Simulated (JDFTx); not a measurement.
# Sr (Im-3m) in JDFTx: equation of state

Aim: energy against volume of Sr in PBE, for its equilibrium volume and stiffness.

All numbers are computed with JDFTx 1.7.0 (patched build); they aren't measurements. Logs are shortened: lines on timing, memory, paths and dates and some standing lists are left out, and cuts for length are marked. The log counts tension as positive stress, the text compression.

### 1 The crystal as given

Symmetry: Im-3m, No. 229, cubic system. Conventional cell: a = 4.870 Å, b = 4.870 Å, c = 4.870 Å, α = 90.00°, β = 90.00°, γ = 90.00°. Sr (site symmetry m-3m) has 8 Sr at 4.22 Å as nearest neighbours.

This isn't the form of Sr at room conditions, which is fcc.

### 2 Equation of state, PBE, 54.29 Å³/atom (volume scaled by 0.94)

File Sr.in:

```
lattice \
   -4.5075489374     4.5075489374     4.5075489374 \
    4.5075489374    -4.5075489374     4.5075489374 \
    4.5075489374     4.5075489374    -4.5075489374
coords-type Lattice
ion Sr     0.0000000000     0.0000000000     0.0000000000 1

ion-species pseudo/Sr.upf
elec-cutoff 34
elec-ex-corr gga-PBE
kpoint-folding 8 8 8
elec-smearing Fermi 0.0018374661
elec-n-bands 10
electronic-SCF nIterations 100 energyDiffThreshold 1e-08
electronic-minimize nIterations 30 energyDiffThreshold 1e-7
forces-output-coords Cartesian

dump-name run.$VAR
dump End Ecomponents EigStats BandEigs Kpoints Forces Stress
```

Potentials or basis: PseudoDojo-SR-PBE-0.5-standard.

Started as:

```
jdftx -c 1 -i Sr.in -o Sr.out
```

Standard output:

```text
*************** JDFTx 1.7.0 (patched build) ***************

[... 9 lines left out ...]
---------- Initializing the Grid ----------
R =
[     -4.50755      4.50755      4.50755  ]
[      4.50755     -4.50755      4.50755  ]
[      4.50755      4.50755     -4.50755  ]
unit cell volume = 366.337
G =
[ -1.01282e-17   0.696963   0.696963  ]
[   0.696963 -1.01282e-17   0.696963  ]
[   0.696963   0.696963 -1.01282e-17  ]
Minimum fftbox size, Smin = [  44  44  44  ]
Chosen fftbox size, S = [  48  48  48  ]

---------- Exchange Correlation functional ----------
Initalized PBE GGA exchange.
Initalized PBE GGA correlation.

---------- Setting up pseudopotentials ----------
Width of ionic core gaussian charges (only for fluid interactions / plotting) set to 0

Reading pseudopotential file 'pseudo/Sr.upf':
  'Sr' pseudopotential, 'PBE' functional
  Generated using ONCVPSP code by D. R. Hamann
  10 valence electrons, 3 orbitals, 6 projectors, 1001 radial grid points, with lMax = 2
    4S    l: 0   occupation:  2.0   eigenvalue: -1.503063
    4P    l: 1   occupation:  6.0   eigenvalue: -0.838698
    5S    l: 0   occupation:  2.0   eigenvalue: -0.129587
  Core radius for overlap checks: 1.50 bohrs.

Initialized 1 species with 1 total atoms.

Folded 1 k-points by 8x8x8 to 512 k-points.

---------- Setting up k-points, bands, fillings ----------
Reduced to 29 k-points under symmetry.
Computing the number of bands and number of electrons
Calculating initial fillings.
nElectrons:  10.000000   nBands: 10   nStates: 29

----- Setting up reduced wavefunction bases (one per k-point) -----
average nbasis = 3468.271 , ideal nbasis = 3468.915

---------- Setting up ewald sum ----------
Optimum gaussian width for ewald sums = 2.814416 bohr.
Real space sum over 2197 unit cells with max indices [  6  6  6  ]
Reciprocal space sum over 2197 terms with max indices [  6  6  6  ]

---------- Allocating electronic variables ----------
Initializing wave functions:  linear combination of atomic orbitals
Note: number of bands (10) exceeds available atomic orbitals (5)
Sr pseudo-atom occupations:   s ( 2 2 )  p ( 6 )
	FillingsUpdate:  mu: +0.315569831  nElectrons: 10.000000
LCAOMinimize: Iter:   0  F: -30.8901304201034961  |grad|_K:  3.530e-05  alpha:  1.000e+00
	FillingsUpdate:  mu: +0.315576785  nElectrons: 10.000000
LCAOMinimize: Iter:   1  F: -30.8901320560573112  |grad|_K:  2.099e-06  alpha:  9.057e-01  linmin: -3.264e-03  cgtest:  2.636e-02
	FillingsUpdate:  mu: +0.315576275  nElectrons: 10.000000
LCAOMinimize: Iter:   2  F: -30.8901320623430742  |grad|_K:  5.662e-08  alpha:  9.835e-01  linmin:  1.801e-03  cgtest: -3.628e-02
	FillingsUpdate:  mu: +0.315576284  nElectrons: 10.000000
LCAOMinimize: Iter:   3  F: -30.8901320623466447  |grad|_K:  1.911e-09  alpha:  8.800e-01  linmin: -1.871e-01  cgtest:  8.745e-01
LCAOMinimize: Encountered beta<0, resetting CG.
LCAOMinimize: Converged (|Delta F|<1.000000e-06 for 2 iters).

-------- Electronic minimization -----------
Will mix electronic density at each iteration.
	FillingsUpdate:  mu: +0.315576284  nElectrons: 10.000000
	FillingsUpdate:  mu: +0.199248817  nElectrons: 10.000000
SCF: Cycle:  0   F: -30.956837709664818   dF: -6.671e-02   |Residual|: 1.449e-02   |deigs|: 1.675e-01
	FillingsUpdate:  mu: +0.191992071  nElectrons: 10.000000
SCF: Cycle:  1   F: -30.961838212828294   dF: -5.001e-03   |Residual|: 9.100e-03   |deigs|: 2.128e-02
	FillingsUpdate:  mu: +0.190893264  nElectrons: 10.000000
SCF: Cycle:  2   F: -30.962396281329035   dF: -5.581e-04   |Residual|: 4.897e-03   |deigs|: 5.936e-03
	FillingsUpdate:  mu: +0.191142996  nElectrons: 10.000000
SCF: Cycle:  3   F: -30.962448417028227   dF: -5.214e-05   |Residual|: 9.682e-04   |deigs|: 1.732e-03
	FillingsUpdate:  mu: +0.191168434  nElectrons: 10.000000
SCF: Cycle:  4   F: -30.962454225573776   dF: -5.809e-06   |Residual|: 5.834e-04   |deigs|: 3.826e-04
	FillingsUpdate:  mu: +0.191205694  nElectrons: 10.000000
SCF: Cycle:  5   F: -30.962455375872779   dF: -1.150e-06   |Residual|: 1.019e-04   |deigs|: 2.245e-04
	FillingsUpdate:  mu: +0.191199866  nElectrons: 10.000000
SCF: Cycle:  6   F: -30.962455683961149   dF: -3.081e-07   |Residual|: 3.856e-05   |deigs|: 2.008e-04
	FillingsUpdate:  mu: +0.191199527  nElectrons: 10.000000
SCF: Cycle:  7   F: -30.962455759533043   dF: -7.557e-08   |Residual|: 1.796e-05   |deigs|: 2.587e-04
	FillingsUpdate:  mu: +0.191200690  nElectrons: 10.000000
SCF: Cycle:  8   F: -30.962455780468833   dF: -2.094e-08   |Residual|: 4.121e-06   |deigs|: 3.611e-04
	FillingsUpdate:  mu: +0.191200704  nElectrons: 10.000000
SCF: Cycle:  9   F: -30.962455785639897   dF: -5.171e-09   |Residual|: 3.548e-06   |deigs|: 2.607e-04
	FillingsUpdate:  mu: +0.191200722  nElectrons: 10.000000
SCF: Cycle: 10   F: -30.962455787016726   dF: -1.377e-09   |Residual|: 3.649e-06   |deigs|: 2.072e-04
SCF: Converged (|Delta E|<1.000000e-08 for 2 iters).

Setting wave functions to eigenvectors of Hamiltonian

# Stress tensor in Cartesian coordinates [Eh/a0^3]:
[  2.32694e-06            0            0  ]
[            0  2.32694e-06            0  ]
[            0            0  2.32694e-06  ]

# Ionic positions in lattice coordinates:
ion Sr   0.000000000000000   0.000000000000000   0.000000000000000 1

# Forces in Cartesian coordinates:
force Sr   0.000000000000000   0.000000000000000   0.000000000000000 1

# Energy components:
   Eewald =      -20.1841039334770684
       EH =        6.8843487554242708
     Eloc =      -26.7538902267647174
      Enl =        5.0450801603857505
      Exc =       -8.3151634945114914
 Exc_core =        3.2711466258879902
       KE =        9.0904061687000777
-------------------------------------
     Etot =      -30.9621759443551881
       TS =        0.0002798426615394
-------------------------------------
        F =      -30.9624557870167258

IonicMinimize: Iter:   0  F: -30.962455787016726  |grad|_K:  0.000e+00
IonicMinimize: Converged (|grad|_K<1.000000e-04).

#--- Lowdin population analysis ---
# oxidation-state Sr +0.443

Dumping 'run.eigStats' ...
	eMin: -1.151978 at state 0 ( [ +0.000000 +0.000000 +0.000000 ] spin 0 )
	HOMO: +0.190373 at state 27 ( [ +0.375000 +0.500000 +0.500000 ] spin 0 )
	mu  : +0.191201
	LUMO: +0.192628 at state 24 ( [ +0.250000 +0.500000 +0.500000 ] spin 0 )
	eMax: +0.399139 at state 18 ( [ +0.125000 +0.500000 +0.500000 ] spin 0 )
	HOMO-LUMO gap: +0.002255
	Optical gap  : +0.006918 at state 24 ( [ +0.250000 +0.500000 +0.500000 ] spin 0 )
Done!
```

Run time: 55 s. Hardware: 1 thread of Arm Neoverse V1, shared host; peak memory 0.09 GiB.

Results:

```
Free energy            : -842.5313 eV
Pressure               : -0.1 GPa
Band gap on the k mesh : none (metal or under the smearing width)
```

Caveat: the cell was measured hot, at 901 K.

### 3 Equation of state, PBE, 55.44 Å³/atom (volume scaled by 0.96)

Changes to Sr.in since step 2:

```diff
@@ -1,5 +1,5 @@
 lattice \
-   -4.5075489374     4.5075489374     4.5075489374 \
-    4.5075489374    -4.5075489374     4.5075489374 \
-    4.5075489374     4.5075489374    -4.5075489374
+   -4.5392932857     4.5392932857     4.5392932857 \
+    4.5392932857    -4.5392932857     4.5392932857 \
+    4.5392932857     4.5392932857    -4.5392932857
 coords-type Lattice
```

Potentials or basis: PseudoDojo-SR-PBE-0.5-standard.

Started as:

```
jdftx -c 1 -i Sr.in -o Sr.out
```

Wall time 56 s (1 thread of Arm Neoverse V1, shared host); peak memory 0.09 GiB.

Results (log left out):

```yaml
Free_energy: -842.5300 eV
Pressure: -0.3 GPa
Band_gap_on_the_k_mesh: none (metal or under the smearing width)
```

Caveat: the cell was measured hot, at 901 K.

### 4 Equation of state, PBE, 56.60 Å³/atom (volume scaled by 0.98)

Changes to Sr.in since step 3:

```diff
@@ -1,5 +1,5 @@
 lattice \
-   -4.5392932857     4.5392932857     4.5392932857 \
-    4.5392932857    -4.5392932857     4.5392932857 \
-    4.5392932857     4.5392932857    -4.5392932857
+   -4.5705997459     4.5705997459     4.5705997459 \
+    4.5705997459    -4.5705997459     4.5705997459 \
+    4.5705997459     4.5705997459    -4.5705997459
 coords-type Lattice
```

Started as:

```
jdftx -c 1 -i Sr.in -o Sr.out
```

Wall time 56 s (1 thread of Arm Neoverse V1, shared host); peak memory 0.09 GiB.

Results (log left out):

```
Free energy            : -842.5271 eV
Pressure               : -0.5 GPa
Band gap on the k mesh : none (metal or under the smearing width)
```

Caveat: the cell was measured hot, at 901 K.

### 5 Equation of state, PBE, 57.75 Å³/atom

Changes to Sr.in since step 4:

```diff
@@ -1,5 +1,5 @@
 lattice \
-   -4.5705997459     4.5705997459     4.5705997459 \
-    4.5705997459    -4.5705997459     4.5705997459 \
-    4.5705997459     4.5705997459    -4.5705997459
+   -4.6014831135     4.6014831135     4.6014831135 \
+    4.6014831135    -4.6014831135     4.6014831135 \
+    4.6014831135     4.6014831135    -4.6014831135
 coords-type Lattice
```

Started as:

```
jdftx -c 1 -i Sr.in -o Sr.out
```

Run time: 54 s. Hardware: 1 thread of Arm Neoverse V1, shared host; peak memory 0.09 GiB.

The run converged. Its results:

```
Free energy            : -842.5227 eV
Pressure               : -0.7 GPa
Band gap on the k mesh : none (metal or under the smearing width)
```

Caveat: the cell was measured hot, at 901 K.

### 6 Equation of state, PBE, 58.91 Å³/atom (volume scaled by 1.02)

Changes to Sr.in since step 5:

```diff
@@ -1,5 +1,5 @@
 lattice \
-   -4.6014831135     4.6014831135     4.6014831135 \
-    4.6014831135    -4.6014831135     4.6014831135 \
-    4.6014831135     4.6014831135    -4.6014831135
+   -4.6319573997     4.6319573997     4.6319573997 \
+    4.6319573997    -4.6319573997     4.6319573997 \
+    4.6319573997     4.6319573997    -4.6319573997
 coords-type Lattice
```

Potentials or basis: PseudoDojo-SR-PBE-0.5-standard.

Started as:

```
jdftx -c 1 -i Sr.in -o Sr.out
```

It took 58 s on 1 thread of Arm Neoverse V1, shared host; peak memory 0.09 GiB.

The run converged. Its results:

```yaml
Free_energy: -842.5171 eV
Pressure: -0.9 GPa
Band_gap_on_the_k_mesh: none (metal or under the smearing width)
```

Caveat: the cell was measured hot, at 901 K.

### 7 Equation of state, PBE, 60.06 Å³/atom (volume scaled by 1.04)

Changes to Sr.in since step 6:

```diff
@@ -1,5 +1,5 @@
 lattice \
-   -4.6319573997     4.6319573997     4.6319573997 \
-    4.6319573997    -4.6319573997     4.6319573997 \
-    4.6319573997     4.6319573997    -4.6319573997
+   -4.6620358879     4.6620358879     4.6620358879 \
+    4.6620358879    -4.6620358879     4.6620358879 \
+    4.6620358879     4.6620358879    -4.6620358879
 coords-type Lattice
```

Started as:

```
jdftx -c 1 -i Sr.in -o Sr.out
```

Wall time 57 s (1 thread of Arm Neoverse V1, shared host); peak memory 0.09 GiB.

Results (log left out):

* Free energy: -842.5102 eV
* Pressure: -1.0 GPa
* Band gap on the k mesh: none (metal or under the smearing width)

Caveat: the cell was measured hot, at 901 K.

### 8 Equation of state, PBE, 61.22 Å³/atom (volume scaled by 1.06)

Changes to Sr.in since step 7:

```diff
@@ -1,5 +1,5 @@
 lattice \
-   -4.6620358879     4.6620358879     4.6620358879 \
-    4.6620358879    -4.6620358879     4.6620358879 \
-    4.6620358879     4.6620358879    -4.6620358879
+   -4.6917311847     4.6917311847     4.6917311847 \
+    4.6917311847    -4.6917311847     4.6917311847 \
+    4.6917311847     4.6917311847    -4.6917311847
 coords-type Lattice
```

Started as:

```
jdftx -c 1 -i Sr.in -o Sr.out
```

It took 57 s on 1 thread of Arm Neoverse V1, shared host; peak memory 0.1 GiB.

It converged, with:

```
Free energy            : -842.5024 eV
Pressure               : -1.2 GPa
Band gap on the k mesh : none (metal or under the smearing width)
```

Caveat: the cell was measured hot, at 901 K.

### 9 Equation of state, PBE

Potentials or basis: PseudoDojo-SR-PBE-0.5-standard.

No new run: the results of the series are fitted here.

What came out:

```
Equilibrium volume : 53.99 Å³/atom (rough: see the caveat)
Bulk modulus       : 12.0 GPa (rough)
```

Energy against volume, from the lowest point:
| volume (Å³/atom) | energy (meV/atom) |
| --- | --- |
| 54.286 | 0.00 |
| 55.441 | 1.32 |
| 56.596 | 4.26 |
| 57.751 | 8.63 |
| 58.906 | 14.29 |
| 60.061 | 21.11 |
| 61.216 | 28.97 |

Caveat: the minimum lies near or beyond the end of the volumes run; the cell was measured hot, at 901 K.
